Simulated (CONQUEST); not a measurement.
## HgS under changes of volume

One of the cells (25.047 Å³/atom); the others are scaled copies at fixed shape and fractional positions:

```
CELL_PARAMETERS angstrom
4.13778 0.00000 0.00000
0.00000 4.13778 0.00000
0.00000 0.00000 5.85170
ATOMIC_POSITIONS crystal
Hg 0.00000 0.00000 0.00000
Hg 0.50000 0.50000 0.50000
S 0.00000 0.50000 0.25000
S 0.50000 0.00000 0.75000
```

Measurements of this composition are mostly on another form, of space group No. 152.

```yaml
Program: CONQUEST 1.3
Functional: PBEsol
Potentials_or_basis: PseudoDojo NC PBEsol, DZP, grid of 40 × 40 × 60 points
k_mesh: 7 × 7 × 5
Occupations: fermi-dirac, width 0.05 eV
Spin: no spin polarisation
```

| volume (Å³/atom) | energy over the lowest point (meV/atom) | pressure (GPa) |
| --- | --- | --- |
| 23.544 | 39.79 | 6.5 |
| 24.045 | 22.43 | 4.7 |
| 24.546 | 10.36 | 3.1 |
| 25.047 | 3.06 | 1.6 |
| 25.548 | 0.00 | 0.4 |
| 26.049 | ? | ? |
| 26.550 | 4.87 | -1.8 |

What does the run at 26.049 Å³/atom give?

Energy over the lowest point 0.73 meV/atom; pressure -0.8 GPa.

Worked out: A Birch-Murnaghan fit of order 3 (a polynomial in V^(-2/3)) to the other rows has its minimum at 25.69 Å³/atom with B0 = V·E''(V) = 60 GPa and B' = 4.7. It gives 0.73 meV/atom at 26.049 Å³/atom, against the run's 0.73, and -dE/dV = -0.8 GPa, against -0.8.

Energies are extrapolated to zero smearing.

Caveats: the basis of atomic orbitals isn't converged, which shifts pressures, moduli and gaps.

Cost: 7 timed runs behind this (PBEsol equation of state) took 25 to 31 s of wall time each (median 30 s), on one thread of Intel Xeon Platinum 8488C (Sapphire Rapids). Launch command: `Conquest`. The hosts were shared, so the times are rough.
